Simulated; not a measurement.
# Ge (Cmmm): further runs

Runs on Ge. Level: LDA. Tasks: single point, equation of state.

Everything below comes from runs of the program. Logs are shortened: lines on timing, memory, paths and dates and some standing lists are left out, and cuts for length are marked.

## (1) The crystal as given

Symmetry: Cmmm, No. 65, orthorhombic system. Conventional cell: a = 2.794 Å, b = 5.201 Å, c = 2.698 Å, α = 90.00°, β = 90.00°, γ = 90.00°. Around Ge (site symmetry mmm) lie 8 Ge at 2.70 to 2.95 Å.

This isn't the form of Ge at room conditions, which is diamond.

## (2) Single point, LDA, 18.43 Å³/atom (volume scaled by 0.94)

The input, input.yaml:

```yaml
crystal:
  lattice:
    - [1.3686277522, -2.5474293491, 0.0]
    - [1.3686277522, 2.5474293491, 0.0]
    - [0.0, 0.0, 2.6431496057]
  atoms:
    - { symbol: Ge, position: [0.5, 0.5, 0.0] }
hamiltonian:
  xc: lda
  pseudopotentials: { kind: paw }
kpoints:
  mp_grid: { grid: [11, 11, 10] }
scf:
  occupations: { method: fermi_dirac, width: 0.05 }
output:
  forces: true
  stress: true
  eigenvalues: true
```

Potentials or basis: built-in PAW.

Run with:

```console
> dft run input.yaml --threads 2 --pin off --max-ram 5632MiB --backend cpu --events-out ev --progress --plain --runs-dir out
```

The program printed:

```text
Warning: RAYON_NUM_THREADS=2 ignored (pool sized by the plan → 2); use --threads N
Engine: dft, x86_64-unknown-linux-gnu
Pseudopotentials: kind: paw
Pseudopotential: Ge, paw, valence charge 14, recommended cutoff 420 eV (normal), Ge.paw
Functional definition: SPW92
  exchange = slater_x
  correlation = pw_c
Crystal: 1 atoms, lattice volume = 18.431 Å³
Basis set: ecut = 420 eV, 365 PW (Γ)
Bands: 11, of which v1, the nominal top of the filled ones, is band 7 counted from 1 (6 counted from 0)
Symmetry: 8 space group operations
Space group: Cmmm (ITA 65), of the structure as read, at distance tolerance 2.6e-5 Å
k-points: 216 of 1210
Non-local potential: Ge, projectors of the file, l = 0: 2, l = 1: 2, l = 2: 3, l = 3: 1
PAW form: soft (Blöchl's): semilocal exchange-correlation on the pseudo side does not see the compensation charge
PAW frozen core: Ge, regenerated for the run's functional, and the local potential with it (the file was generated under x = pbe(κ = 0.804, μ = 0.2195149727645171), c = pbe(β = 0.06672455060314922))
PAW one-centre angular grid: Ge, 590 points (default); XC on 64 Gauss nodes
Initial density: superposition of atomic densities (neutral atoms: chi_scale 0, normalization atom), corrected by the library's trained network
Initial wavefunctions: pseudopotential atomic-orbital guess
Functional: x = slater, c = lda
SCF iter   1: F=—  HF=-4215.515158 eV  |F-HF|=—  |Δ(HF+E_count)|=         —  Δρ=5.93e-3  dr2=2.96e-3  ethr=1.77e-3  ⟨swp⟩=5.6  Hψ=13905  notcnv=0
preconditioner: auto → none  [metal: Δε(μ)=0.030 eV  Ē_g=27.389 eV  σ=0.050 eV  W_gap=0.15  n_scr=8 (ndim 8)  ℏωp=32.4 eV  f_vac=0.000  D(μ)=0.43/eV (n_scr^D=0)  sad-step TF]
SCF iter   2: F=—  HF=-4215.513976 eV  |F-HF|=—  |Δ(HF+E_count)|=   1.18e-3  Δρ=3.26e-3  dr2=1.21e-3  ethr=2.11e-5  ⟨swp⟩=2.1  Hψ=5261  notcnv=0
SCF iter   3: F=—  HF=-4215.513576 eV  |F-HF|=—  |Δ(HF+E_count)|=   4.00e-4  Δρ=7.25e-4  dr2=3.26e-5  ethr=8.65e-6  ⟨swp⟩=2.0  Hψ=2802  notcnv=0
SCF iter   4: F=—  HF=-4215.513531 eV  |F-HF|=—  |Δ(HF+E_count)|=   4.52e-5  Δρ=9.42e-5  dr2=8.88e-7  ethr=2.33e-7  ⟨swp⟩=2.0  Hψ=3846  notcnv=0
iter 5 did not close the SCF: its close was put off for the readings that it lacked (scf_convergence_deferred on its scf_iter line)
SCF iter   5: F=-4215.513530 eV  HF=-4215.513530 eV  |F-HF|=1.20e-7  |Δ(HF+E_count)|=   7.10e-7  Δρ=2.54e-5  dr2=6.94e-8  ethr=6.34e-9  ⟨swp⟩=2.0  Hψ=3871  notcnv=0
SCF iter   6: F=-4215.513530 eV  HF=-4215.513530 eV  |F-HF|=1.98e-8  |Δ(HF+E_count)|=   4.41e-8  Δρ=1.06e-5  dr2=1.20e-8  ethr=4.96e-10  ⟨swp⟩=3.3  Hψ=7728  notcnv=0
SCF 1 converged in 6 iterations: F = -4215.513530 eV  dr2 = 1.20e-8
SCF converged after 6 iterations
Free energy (F): -4215.513530 eV
Harris-Foulkes:  -4215.513530 eV  (|F-HF|=1.98e-8)
Internal energy: -4215.509872 eV  (E = F + TS)
E sigma→0 (E₀):  -4215.511701 eV
Entropy (-TS):   -0.003658 eV (-3.658 meV/atom)
Fermi energy:    10.920550 eV
--- Per-component energies (eV) ---
  E_band       = -115.273576
  E_kinetic    = 111.650721
  E_local      = -2144.647983  (includes V_loc(G=0)·N_el)
  E_nonlocal   = 419.207030
  E_hartree    = 938.221219
  E_xc         = -75.622665
  E_vxc        = -65.595293  (∫ρ·V_xc dr)
  E_paw        = -1938.788462  (= ΣΔE_a)
  E_vpaw       = -312.337410  (= ΣTr[D̂ρ^β])
  E_aug_tail   = 0.000289  (compensation charges beyond the density's cutoff)
  E_ewald      = -1527.438345
  E_core_change = 1.908326  (= ΣΔE_core)
  E_smearing   = -0.003658  (= −TS)
  E_closure    = 0.000000  (closes the sum)
  Σ components = -4215.513530   (vs F -4215.513530, Δ=0.00e0)
--- Forces (eV/Å), atoms counted from 1 ---
  atom   1  Ge     0.00000000     0.00000000     0.00000000
  max |Σ_I F_I| component: 0.00e0 eV/Å
--- Stress (GPa, compression-positive) ---
       -0.187938       0.000000       0.000000
        0.000000      -3.574441       0.000000
        0.000000       0.000000      -1.492691
  P = ⅓ Tr σ = -1.7517 GPa (-17.517 kbar)
--- Band table (eV; the first three rows and the last of 216) ---
  k-point 0: bands = ["-13.8982", "-13.8247", "-13.7645", "-13.6425", "-13.6218", "-2.4269", "17.9021", "18.4346", "20.0368", "21.4305", "23.8587"]
  k-point 1: bands = ["-13.8762", "-13.8231", "-13.7635", "-13.6504", "-13.6293", "-2.2197", "15.3932", "18.6350", "20.2383", "23.4211", "24.5626"]
  k-point 2: bands = ["-13.8277", "-13.8102", "-13.7608", "-13.6708", "-13.6489", "-1.6007", "11.9705", "19.2131", "20.8193", "24.2947", "26.2902"]
  k-point 215: bands = ["-13.8403", "-13.8017", "-13.7136", "-13.6569", "-13.5635", "6.0086", "8.4173", "8.8921", "14.4215", "19.5067", "24.9700"]
```

Wall time 3.4 s (2 threads of Intel Xeon at 2.50GHz (Skylake/Cascade Lake), shared host); peak memory 0.34 GiB.

Results:

| Item | Value |
| --- | --- |
| Free energy | -4215.5135 eV |
| Pressure | -1.8 GPa |
| Band gap on the k mesh | none (metal or under the smearing width) |

Caveat: the PAW data sets come from PBE, with cores solved anew for the run's functional, which leaves a small shift of forces and pressure.

## (3) Single point, LDA, 18.82 Å³/atom (volume scaled by 0.96)

The input, input.yaml:

```yaml
crystal:
  lattice:
    - [1.3782662934, -2.5653695835, 0.0]
    - [1.3782662934, 2.5653695835, 0.0]
    - [0.0, 0.0, 2.6617639486]
  atoms:
    - { symbol: Ge, position: [0.5, 0.5, 0.0] }
hamiltonian:
  xc: lda
  pseudopotentials: { kind: paw }
kpoints:
  mp_grid: { grid: [11, 11, 10] }
scf:
  occupations: { method: fermi_dirac, width: 0.05 }
output:
  forces: true
  stress: true
  eigenvalues: true
  write_density: true
  write_potential: true
  elf: true
  volumetric_format: npy
```

Potentials or basis: built-in PAW.

Run with:

```console
> dft run input.yaml --threads 2 --pin off --max-ram 5632MiB --backend cpu --events-out ev --progress --plain --runs-dir out
```

Wall time 4.6 s (2 threads of Intel Xeon at 2.50GHz (Skylake/Cascade Lake), shared host); peak memory 0.35 GiB.

The run converged. Its results:

```
Free energy            : -4215.5074 eV
Pressure               : -3.2 GPa
Band gap on the k mesh : none (metal or under the smearing width)
```

Caveat: the PAW data sets come from PBE, with cores solved anew for the run's functional, which leaves a small shift of forces and pressure.

## (4) Single point, LDA, 19.21 Å³/atom (volume scaled by 0.98)

The input, input.yaml:

```yaml
crystal:
  lattice:
    - [1.3877718785, -2.5830623466, 0.0]
    - [1.3877718785, 2.5830623466, 0.0]
    - [0.0, 0.0, 2.6801215215]
  atoms:
    - { symbol: Ge, position: [0.5, 0.5, 0.0] }
hamiltonian:
  xc: lda
  pseudopotentials: { kind: paw }
kpoints:
  mp_grid: { grid: [11, 11, 10] }
scf:
  occupations: { method: fermi_dirac, width: 0.05 }
output:
  forces: true
  stress: true
  eigenvalues: true
```

Run with:

```console
> dft run input.yaml --threads 2 --pin off --max-ram 5632MiB --backend cpu --events-out ev --progress --plain --runs-dir out
```

Wall time 3.6 s (2 threads of Intel Xeon at 2.50GHz (Skylake/Cascade Lake), shared host); peak memory 0.34 GiB.

Results (log left out):

- Free energy: -4215.4980 eV
- Pressure: -4.5 GPa
- Band gap on the k mesh: none (metal or under the smearing width)

Caveat: the PAW data sets come from PBE, with cores solved anew for the run's functional, which leaves a small shift of forces and pressure.

## (5) Single point, LDA, 19.61 Å³/atom

input.yaml: that of step 4 with these lines changed.

```diff
@@ -2,5 +2,5 @@
   lattice:
-    - [1.3877718785, -2.5830623466, 0.0]
-    - [1.3877718785, 2.5830623466, 0.0]
-    - [0.0, 0.0, 2.6801215215]
+    - [1.397149, -2.600516, 0.0]
+    - [1.397149, 2.600516, 0.0]
+    - [0.0, 0.0, 2.698231]
   atoms:
```

Run with:

```console
> dft run input.yaml --threads 2 --pin off --max-ram 5632MiB --backend cpu --events-out ev --progress --plain --runs-dir out
```

Run time: 3.8 s. Hardware: 2 threads of Intel Xeon at 2.50GHz (Skylake/Cascade Lake), shared host; peak memory 0.34 GiB.

The run converged. Its results:

| Item | Value |
| --- | --- |
| Free energy | -4215.4856 eV |
| Pressure | -5.6 GPa |
| Band gap on the k mesh | none (metal or under the smearing width) |

Caveat: the PAW data sets come from PBE, with cores solved anew for the run's functional, which leaves a small shift of forces and pressure.

## (6) Single point, LDA, 20.00 Å³/atom (volume scaled by 1.02)

input.yaml: that of step 5 with these lines changed.

```diff
@@ -2,5 +2,5 @@
   lattice:
-    - [1.397149, -2.600516, 0.0]
-    - [1.397149, 2.600516, 0.0]
-    - [0.0, 0.0, 2.698231]
+    - [1.406401912, -2.6177384622, 0.0]
+    - [1.406401912, 2.6177384622, 0.0]
+    - [0.0, 0.0, 2.7161006002]
   atoms:
@@ -18 +18,5 @@
   eigenvalues: true
+  write_density: true
+  write_potential: true
+  elf: true
+  volumetric_format: npy
```

Potentials or basis: built-in PAW.

Run with:

```console
> dft run input.yaml --threads 2 --pin off --max-ram 5632MiB --backend cpu --events-out ev --progress --plain --runs-dir out
```

Wall time 5.4 s (2 threads of Intel Xeon at 2.50GHz (Skylake/Cascade Lake), shared host); peak memory 0.35 GiB.

It converged, with:

```yaml
Free_energy: -4215.4705 eV
Pressure: -6.6 GPa
Band_gap_on_the_k_mesh: none (metal or under the smearing width)
```

Caveat: the PAW data sets come from PBE, with cores solved anew for the run's functional, which leaves a small shift of forces and pressure.

## (7) Single point, LDA, 20.39 Å³/atom (volume scaled by 1.04)

input.yaml: that of step 6 with these lines changed.

```diff
@@ -2,5 +2,5 @@
   lattice:
-    - [1.406401912, -2.6177384622, 0.0]
-    - [1.406401912, 2.6177384622, 0.0]
-    - [0.0, 0.0, 2.7161006002]
+    - [1.4155346479, -2.6347372402, 0.0]
+    - [1.4155346479, 2.6347372402, 0.0]
+    - [0.0, 0.0, 2.7337381113]
   atoms:
```

Run with:

```console
> dft run input.yaml --threads 2 --pin off --max-ram 5632MiB --backend cpu --events-out ev --progress --plain --runs-dir out
```

It took 5.2 s on 2 threads of Intel Xeon at 2.50GHz (Skylake/Cascade Lake), shared host; peak memory 0.35 GiB.

Results (log left out):

```yaml
Free_energy: -4215.4531 eV
Pressure: -7.5 GPa
Band_gap_on_the_k_mesh: none (metal or under the smearing width)
```

Caveat: the PAW data sets come from PBE, with cores solved anew for the run's functional, which leaves a small shift of forces and pressure.

## (8) Single point, LDA, 20.78 Å³/atom (volume scaled by 1.06)

input.yaml: that of step 7 with these lines changed.

```diff
@@ -2,5 +2,5 @@
   lattice:
-    - [1.4155346479, -2.6347372402, 0.0]
-    - [1.4155346479, 2.6347372402, 0.0]
-    - [0.0, 0.0, 2.7337381113]
+    - [1.4245510352, -2.6515194585, 0.0]
+    - [1.4245510352, 2.6515194585, 0.0]
+    - [0.0, 0.0, 2.7511509255]
   atoms:
```

Run with:

```console
> dft run input.yaml --threads 2 --pin off --max-ram 5632MiB --backend cpu --events-out ev --progress --plain --runs-dir out
```

Wall time 4.7 s (2 threads of Intel Xeon at 2.50GHz (Skylake/Cascade Lake), shared host); peak memory 0.35 GiB.

It converged, with:

```yaml
Free_energy: -4215.4336 eV
Pressure: -8.3 GPa
Band_gap_on_the_k_mesh: none (metal or under the smearing width)
```

Caveat: the PAW data sets come from PBE, with cores solved anew for the run's functional, which leaves a small shift of forces and pressure.

## (9) Equation of state, LDA

Potentials or basis: built-in PAW.

No new run: the results of the series are fitted here.

Results:

| Item | Value |
| --- | --- |
| Equilibrium volume | 18.01 Å³/atom (rough: see the caveat) |
| Bulk modulus at fixed shape and positions | 81 GPa (rough) |

Energy against volume, from the lowest point:
```csv
volume (Å³/atom),energy (meV/atom)
18.431,0.00
18.823,6.10
19.215,15.55
19.607,27.97
19.999,43.03
20.391,60.43
20.783,79.88
```

Caveat: the minimum lies near or beyond the end of the volumes run; the cell was scaled at fixed shape and fractional positions, which overstates the stiffness of a crystal with free parameters, most of all of layers and chains.
